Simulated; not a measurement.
Computed with an electronic-structure code, DFT PBE, scalar-relativistic, plane waves, PAW. Settings: cutoff 420 eV, Γ-centred meshes spaced at most about 0.3 Å⁻¹, and about 0.25 Å⁻¹ or finer for metals (2π included), Gaussian smearing. No spin polarisation.

These are static total energies at zero pressure.

**Question.** Order these relaxed structures of ZnAs by energy, lowest first, with the energy over the lowest of them.
A.

```
CELL_PARAMETERS angstrom
5.74866 0.00000 0.00000
0.00000 7.32331 0.00000
0.00000 0.00000 7.63733
ATOMIC_POSITIONS crystal
Zn 0.54083 0.61685 0.63349
Zn 0.95917 0.38315 0.13349
Zn 0.04084 0.88315 0.36651
Zn 0.45916 0.11685 0.86651
Zn 0.45916 0.38315 0.36651
Zn 0.04084 0.61685 0.86651
Zn 0.95917 0.11685 0.63349
Zn 0.54083 0.88315 0.13349
As 0.13651 0.07400 0.10171
As 0.36349 0.92600 0.60171
As 0.63651 0.42600 0.89829
As 0.86349 0.57400 0.39829
As 0.86349 0.92600 0.89829
As 0.63651 0.07400 0.39829
As 0.36349 0.57400 0.10171
As 0.13651 0.42600 0.60171
```

B.

```
CELL_PARAMETERS angstrom
-1.88228 2.71773 3.77592
1.88228 -2.71773 3.77592
1.88228 2.71773 -3.77592
ATOMIC_POSITIONS crystal
Zn 0.74854 0.50000 0.24854
Zn 0.25146 0.50000 0.75146
As 0.69745 0.19745 0.50000
As 0.30255 0.80255 0.50000
```

**Answer.** A (0 meV/atom), B (314 meV/atom). Forms: A Pbca; B Immm. Counting As atoms around Zn (those within 1.25 times the shortest such distance or 1.15 times the sum of covalent radii, 1.27 where that leaves under three): A has Zn 4; B has Zn 6. A holds As–As pairs (shortest 2.46 Å); in B the shortest As–As distance is 2.98 Å. Origin: A, reached from a measured cell (COD); B, invented.

Cells relaxed within their symmetry can be saddle points. Some types were kept out of the candidates beforehand, so the set may lack a known form.
